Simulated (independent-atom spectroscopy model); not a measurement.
## Microprobe k-ratios of ErS

Material: ErS, density 8.215 g/cm³ (from a cell in the Crystallography Open Database). k-ratios are calculated against notional pure-element standards by Monte Carlo with 8000 tracks; absorption is included, secondary fluorescence is not, and H to Be give no line.

Beam 20 keV at normal incidence, take-off angle 52.5°.

```
 line  mass share (%)  k-ratio  k / mass fraction  escaping fraction  mean depth (nm)
Er Lα            83.9    0.781               0.93               0.95              270
 S Kα            16.1    0.108               0.67               0.49              340
```

Run: 0.79 s of CPU time on 1 thread of Intel(R) Xeon(R) Processor @ 2.60GHz (shared host), peak memory 0.87 GiB. The time includes the standards where they had not yet been cached.
